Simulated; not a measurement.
# TiMo (Cmmm): further runs

The runs below take TiMo through single point, equation of state, with LDA.

Program: an electronic-structure code. These are calculated values, not measurements. Logs are shortened: lines on timing, memory, paths and dates and some standing lists are left out, and cuts for length are marked.

## (1) The structure

The structure is orthorhombic, space group Cmmm (No. 65). The conventional cell has a = 3.187 Å, b = 4.721 Å, c = 4.251 Å, α = 90.00°, β = 90.00°, γ = 90.00°. Mo (site symmetry mmm) is surrounded by 4 Ti at 2.66 Å and 4 Mo at 2.85 Å. Around Ti (site symmetry mmm) lie 4 Mo at 2.66 Å and 4 Ti at 2.85 Å.

The cell comes from a database or a generator and needn't be the stable form of this composition.

## (2) Single point, LDA, 15.03 Å³/atom (volume scaled by 0.94)

The input, input.yaml:

```yaml
crystal:
  lattice:
    - [1.5610409944, -2.3122374295, 0.0]
    - [1.5610409944, 2.3122374295, 0.0]
    - [0.0, 0.0, 4.1639477367]
  atoms:
    - { symbol: Mo, position: [0.0, 0.0, 0.0] }
    - { symbol: Ti, position: [0.5, 0.5, 0.5] }
kpoints:
  mp_grid: { grid: [10, 10, 6] }
scf:
  occupations: { method: fermi_dirac, width: 0.05 }
hamiltonian:
  xc: lda
  pseudopotentials: { kind: all_electron, lapw: { basis_error: 0.001 } }
output:
  forces: true
  stress: true
  eigenvalues: true
```

Potentials or basis: all-electron LAPW, scalar-relativistic.

The run is started by

```bash
$ dft run input.yaml --threads 1 --pin off --max-ram 3072MiB --backend cpu --events-out ev --progress --plain --runs-dir out
```

The program printed:

```text
Warning: RAYON_NUM_THREADS=1 ignored (pool sized by the plan → 1); use --threads N
LAPW: plane waves up to 8.464 Å⁻¹, error target 1.0e-3 eV per atom; small_component_spin mean_spin; Ti in spheres of 1.292 Å, 12 of its electrons in bands, Dirac shells []; Mo in spheres of 1.310 Å, 30 of its electrons in bands, Dirac shells [] (how accurate: hamiltonian.pseudopotentials.lapw.basis_error, Limitations)
Engine: dft, aarch64-unknown-linux-gnu
Pseudopotentials: kind: all_electron
Pseudopotential: Mo, LAPW, valence charge 30, lapw/all_electron/scalar/gaussian/Mo, Koelling and Harmon's equation, gaussian nucleus
Pseudopotential: Ti, LAPW, valence charge 12, lapw/all_electron/scalar/gaussian/Ti, Koelling and Harmon's equation, gaussian nucleus
Functional definition: SPW92
  exchange = slater_x
  correlation = pw_c
Crystal: 2 atoms, lattice volume = 30.060 Å³
Basis set: ecut = 272.9395719621274 eV, 301 PW (Γ), exchange–correlation at level 2
Bands: 26, of which v1, the nominal top of the filled ones, is band 21 counted from 1 (20 counted from 0)
Symmetry: 8 space group operations
Space group: Cmmm (ITA 65), of the structure as read, at distance tolerance 3.1e-5 Å
k-points: 124 of 600
Non-local potential: Mo, projectors of the file, none
Non-local potential: Ti, projectors of the file, none
Initial density: superposition of atomic densities (chi_scale 0.1, normalization cell, long waves kept (reshape's long-wave potential 0.00 eV rms))
Initial wavefunctions: plane waves of lowest kinetic energy (no species holds an atomic orbital)
Functional: x = slater, c = lda
iter 1 solved again at ethr=1.29e-2 eV; its pass at ethr=1.00e-1 eV (dr2=5.42e0 eV) is discarded
SCF iter   1: F=—  HF=-133250.519731 eV  |F-HF|=—  |Δ(HF+E_count)|=         —  Δρ=8.57e-2  dr2=5.42e0  ethr=1.29e-2  ⟨swp⟩=2.0  Hψ=20146  notcnv=0
preconditioner: auto → Kerker (q_TF=auto, 2.885 Å⁻¹)  [metal: Δε(μ)=0.003 eV  Ē_g=4.700 eV  σ=0.050 eV  W_gap=0.01  n_scr=16 (ndim 8)  ℏωp=21.4 eV  f_vac=0.000  D(μ)=2.94/eV (n_scr^D=36)]
SCF iter   2: F=—  HF=-133250.425881 eV  |F-HF|=—  |Δ(HF+E_count)|=   9.39e-2  Δρ=7.93e-2  dr2=5.29e0  ethr=1.29e-2  ⟨swp⟩=2.1  Hψ=9438  notcnv=0
iter 3 solved again at ethr=1.84e-4 eV; its pass at ethr=1.26e-2 eV (dr2=7.72e-2 eV) is discarded
SCF iter   3: F=—  HF=-133249.192211 eV  |F-HF|=—  |Δ(HF+E_count)|=    1.23e0  Δρ=1.89e-2  dr2=7.73e-2  ethr=1.84e-4  ⟨swp⟩=2.0  Hψ=16300  notcnv=0
SCF iter   4: F=—  HF=-133249.137275 eV  |F-HF|=—  |Δ(HF+E_count)|=         —  Δρ=6.04e-3  dr2=1.13e-2  ethr=1.84e-4  ⟨swp⟩=2.0  Hψ=10422  notcnv=0
the basis was enlarged: its passes take 250.1 KiB over the memory plan, 1 of 1 planned eigensolver slots
SCF iter   5: F=—  HF=-133249.144405 eV  |F-HF|=—  |Δ(HF+E_count)|=   7.13e-3  Δρ=6.14e-3  dr2=1.20e-2  ethr=2.69e-5  ⟨swp⟩=2.9  Hψ=10537  notcnv=0
SCF iter   6: F=—  HF=-133249.135279 eV  |F-HF|=—  |Δ(HF+E_count)|=   9.13e-3  Δρ=2.18e-3  dr2=1.49e-3  ethr=2.69e-5  ⟨swp⟩=2.0  Hψ=9859  notcnv=0
SCF iter   7: F=—  HF=-133249.134585 eV  |F-HF|=—  |Δ(HF+E_count)|=   6.94e-4  Δρ=8.57e-4  dr2=4.50e-4  ethr=3.54e-6  ⟨swp⟩=2.0  Hψ=9858  notcnv=0
SCF iter   8: F=—  HF=-133249.134486 eV  |F-HF|=—  |Δ(HF+E_count)|=   9.91e-5  Δρ=2.07e-4  dr2=1.87e-5  ethr=1.07e-6  ⟨swp⟩=2.0  Hψ=9857  notcnv=0
SCF iter   9: F=—  HF=-133249.134479 eV  |F-HF|=—  |Δ(HF+E_count)|=   6.68e-6  Δρ=3.38e-5  dr2=5.15e-7  ethr=4.46e-8  ⟨swp⟩=2.0  Hψ=9857  notcnv=0
SCF iter  10: F=—  HF=-133249.134479 eV  |F-HF|=—  |Δ(HF+E_count)|=   2.26e-7  Δρ=1.33e-5  dr2=1.42e-7  ethr=1.23e-9  ⟨swp⟩=2.0  Hψ=9857  notcnv=0
SCF iter  11: F=-133249.134479 eV  HF=-133249.134479 eV  |F-HF|=1.00e-8  |Δ(HF+E_count)|=   2.37e-8  Δρ=2.65e-6  dr2=4.22e-9  ethr=3.39e-10  ⟨swp⟩=2.0  Hψ=9857  notcnv=0
SCF 1 converged in 11 iterations: F = -133249.134479 eV  dr2 = 4.22e-9
SCF converged after 11 iterations
Free energy (F): -133249.134479 eV
Harris-Foulkes:  -133249.134479 eV  (|F-HF|=1.00e-8)
Internal energy: -133249.118985 eV  (E = F + TS)
E sigma→0 (E₀):  -133249.126732 eV
Entropy (-TS):   -0.015494 eV (-7.747 meV/atom)
Fermi energy:    19.626855 eV
--- Per-component energies (eV) ---
  E_band       = -4241.390734
  E_kinetic    = 137422.519720
  E_xc         = -4356.610356
  E_electrostatic = -266315.028349  (all electrons and nuclei)
  E_smearing   = -0.015494  (= −TS)
  E_closure    = 0.000000  (closes the sum)
  E_atoms      = -133229.197426  (free atoms, spherical and without spin; not in F)
  Σ components = -133249.134479   (vs F -133249.134479, Δ=0.00e0)
  Basis errors (estimates in eV, not in F): energy 2.2e-4 per atom: plane waves 1.9e-4 (1.0e-4 summed), levels above the bands 4.8e-24, relativity 7.5e-9, radial functions 3.0e-5, core shells 6.7e-7; eigenvalues (radial functions only) 1.2e-6; not estimated: angular momenta, meshes, grids; target (lapw.basis_error) 1.0e-3; muffin-tin radii Ti 1.292 Å, Mo 1.310 Å
--- Forces (eV/Å), atoms counted from 1 ---
  atom   1  Mo     0.00000000     0.00000000     0.00000000
  atom   2  Ti    -0.00000000     0.00000000     0.00000000
  max |Σ_I F_I| component: 6.16e-33 eV/Å
--- Stress (GPa, compression-positive) ---
       -0.664306       0.000000       0.000000
        0.000000      -1.231705       0.000000
        0.000000       0.000000       0.135479
  P = ⅓ Tr σ = -0.5868 GPa (-5.868 kbar)
--- Band table (eV; the first three rows and the last of 124) ---
  k-point 0: bands = ["-354.7541", "-354.7396", "-354.7368", "-197.3185", "-197.3154", "-197.3005", "-197.2930", "-197.2743", "-40.4997", "-35.9958", "-14.9348", "-14.3005", "-14.0894", "-12.3139", "-12.3064", "-12.2308", "13.2263", "15.5433", "17.7036", "19.0834", "19.5631", "20.7164", "22.1255", "22.1577", "22.6879", "22.7129"]
  k-point 1: bands = ["-354.7541", "-354.7396", "-354.7368", "-197.3185", "-197.3154", "-197.3005", "-197.2930", "-197.2743", "-40.4982", "-35.9988", "-14.8804", "-14.2901", "-14.0892", "-12.3834", "-12.3206", "-12.2308", "13.5457", "15.6720", "17.8047", "19.3871", "19.6777", "20.5381", "21.4651", "22.0678", "22.3559", "22.5723"]
  k-point 2: bands = ["-354.7541", "-354.7396", "-354.7368", "-197.3185", "-197.3154", "-197.3005", "-197.2930", "-197.2743", "-40.4953", "-36.0047", "-14.7621", "-14.2689", "-14.0888", "-12.5319", "-12.3495", "-12.2307", "14.3733", "15.8990", "18.0512", "19.7782", "20.1428", "20.2570", "20.3607", "21.4886", "21.9570", "22.1108"]
  k-point 123: bands = ["-354.7541", "-354.7396", "-354.7368", "-197.3185", "-197.3154", "-197.3005", "-197.2930", "-197.2743", "-40.3136", "-35.8652", "-15.1237", "-14.6341", "-14.5139", "-12.9363", "-12.6174", "-12.4829", "16.1258", "16.6951", "17.9275", "18.3940", "19.7261", "20.8529", "20.9361", "21.6548", "23.9136", "24.2649"]
```

It took 28 s on 1 thread of Arm Neoverse V2, shared host; peak memory 0.48 GiB.

What came out:

```
Free energy            : -133249.1345 eV
Pressure               : -0.6 GPa
Band gap on the k mesh : none (metal or under the smearing width)
```

## (3) Single point, LDA, 15.35 Å³/atom (volume scaled by 0.96)

Edit input.yaml of step 2 so:

```diff
@@ -2,5 +2,5 @@
   lattice:
-    - [1.5610409944, -2.3122374295, 0.0]
-    - [1.5610409944, 2.3122374295, 0.0]
-    - [0.0, 0.0, 4.1639477367]
+    - [1.5720346031, -2.3285213281, 0.0]
+    - [1.5720346031, 2.3285213281, 0.0]
+    - [0.0, 0.0, 4.1932722785]
   atoms:
```

Potentials or basis: all-electron LAPW, scalar-relativistic.

The run is started by

```bash
$ dft run input.yaml --threads 1 --pin off --max-ram 3072MiB --backend cpu --events-out ev --progress --plain --runs-dir out
```

Run time: 28 s. Hardware: 1 thread of Arm Neoverse V2, shared host; peak memory 0.48 GiB.

The run converged. Its results:

| Property | Result |
| --- | --- |
| Free energy | -133249.1240 eV |
| Pressure | -4.6 GPa |
| Band gap on the k mesh | none (metal or under the smearing width) |

## (4) Single point, LDA, 15.67 Å³/atom (volume scaled by 0.98)

Edit input.yaml of step 3 so:

```diff
@@ -2,5 +2,5 @@
   lattice:
-    - [1.5720346031, -2.3285213281, 0.0]
-    - [1.5720346031, 2.3285213281, 0.0]
-    - [0.0, 0.0, 4.1932722785]
+    - [1.5828765636, -2.3445806034, 0.0]
+    - [1.5828765636, 2.3445806034, 0.0]
+    - [0.0, 0.0, 4.2221923116]
   atoms:
```

The run is started by

```bash
$ dft run input.yaml --threads 1 --pin off --max-ram 3072MiB --backend cpu --events-out ev --progress --plain --runs-dir out
```

Wall time 28 s (1 thread of Arm Neoverse V2, shared host); peak memory 0.5 GiB.

The run converged. Its results:

- Free energy: -133249.0985 eV
- Pressure: -8.2 GPa
- Band gap on the k mesh: none (metal or under the smearing width)

## (5) Single point, LDA, 15.99 Å³/atom

Edit input.yaml of step 4 so:

```diff
@@ -2,5 +2,5 @@
   lattice:
-    - [1.5828765636, -2.3445806034, 0.0]
-    - [1.5828765636, 2.3445806034, 0.0]
-    - [0.0, 0.0, 4.2221923116]
+    - [1.593572, -2.3604228448, 0.0]
+    - [1.593572, 2.3604228448, 0.0]
+    - [0.0, 0.0, 4.2507215034]
   atoms:
```

The run is started by

```bash
$ dft run input.yaml --threads 1 --pin off --max-ram 3072MiB --backend cpu --events-out ev --progress --plain --runs-dir out
```

Run time: 28 s. Hardware: 1 thread of Arm Neoverse V2, shared host; peak memory 0.49 GiB.

Results (log left out):

```yaml
Free_energy: -133249.0593 eV
Pressure: -11.4 GPa
Band_gap_on_the_k_mesh: none (metal or under the smearing width)
```

## (6) Single point, LDA, 16.31 Å³/atom (volume scaled by 1.02)

Edit input.yaml of step 5 so:

```diff
@@ -2,5 +2,5 @@
   lattice:
-    - [1.593572, -2.3604228448, 0.0]
-    - [1.593572, 2.3604228448, 0.0]
-    - [0.0, 0.0, 4.2507215034]
+    - [1.6041257645, -2.3760552397, 0.0]
+    - [1.6041257645, 2.3760552397, 0.0]
+    - [0.0, 0.0, 4.2788727973]
   atoms:
```

Potentials or basis: all-electron LAPW, scalar-relativistic.

The run is started by

```bash
$ dft run input.yaml --threads 1 --pin off --max-ram 3072MiB --backend cpu --events-out ev --progress --plain --runs-dir out
```

Wall time 28 s (1 thread of Arm Neoverse V2, shared host); peak memory 0.48 GiB.

The run converged. Its results:

```yaml
Free_energy: -133249.0079 eV
Pressure: -14.3 GPa
Band_gap_on_the_k_mesh: none (metal or under the smearing width)
```

## (7) Single point, LDA, 16.63 Å³/atom (volume scaled by 1.04)

Edit input.yaml of step 6 so:

```diff
@@ -2,5 +2,5 @@
   lattice:
-    - [1.6041257645, -2.3760552397, 0.0]
-    - [1.6041257645, 2.3760552397, 0.0]
-    - [0.0, 0.0, 4.2788727973]
+    - [1.6145424575, -2.3914846022, 0.0]
+    - [1.6145424575, 2.3914846022, 0.0]
+    - [0.0, 0.0, 4.3066584642]
   atoms:
```

The run is started by

```bash
$ dft run input.yaml --threads 1 --pin off --max-ram 3072MiB --backend cpu --events-out ev --progress --plain --runs-dir out
```

It took 29 s on 1 thread of Arm Neoverse V2, shared host; peak memory 0.48 GiB.

Results (log left out):

```yaml
Free_energy: -133248.9454 eV
Pressure: -17.0 GPa
Band_gap_on_the_k_mesh: none (metal or under the smearing width)
```

## (8) Single point, LDA, 16.95 Å³/atom (volume scaled by 1.06)

Edit input.yaml of step 7 so:

```diff
@@ -2,5 +2,5 @@
   lattice:
-    - [1.6145424575, -2.3914846022, 0.0]
-    - [1.6145424575, 2.3914846022, 0.0]
-    - [0.0, 0.0, 4.3066584642]
+    - [1.6248264447, -2.4067173989, 0.0]
+    - [1.6248264447, 2.4067173989, 0.0]
+    - [0.0, 0.0, 4.3340901494]
   atoms:
```

The run is started by

```bash
$ dft run input.yaml --threads 1 --pin off --max-ram 3072MiB --backend cpu --events-out ev --progress --plain --runs-dir out
```

Run time: 29 s. Hardware: 1 thread of Arm Neoverse V2, shared host; peak memory 0.48 GiB.

Results (log left out):

```
Free energy            : -133248.8729 eV
Pressure               : -19.3 GPa
Band gap on the k mesh : none (metal or under the smearing width)
```

## (9) Equation of state, LDA

Potentials or basis: all-electron LAPW, scalar-relativistic.

No new run: the results of the series are fitted here.

What came out:

* Equilibrium volume: 14.99 Å³/atom (rough: see the caveat)
* Bulk modulus at fixed shape and positions: 199 GPa (rough)

Energy against volume, from the lowest point:
```
volume (Å³/atom)  energy (meV/atom)
          15.030               0.00
          15.350               5.22
          15.669              17.99
          15.989              37.57
          16.309              63.29
          16.629              94.55
          16.948             130.80
```

Caveat: the minimum lies near or beyond the end of the volumes run; the cell was scaled at fixed shape and fractional positions, which overstates the stiffness of a crystal with free parameters, most of all of layers and chains.
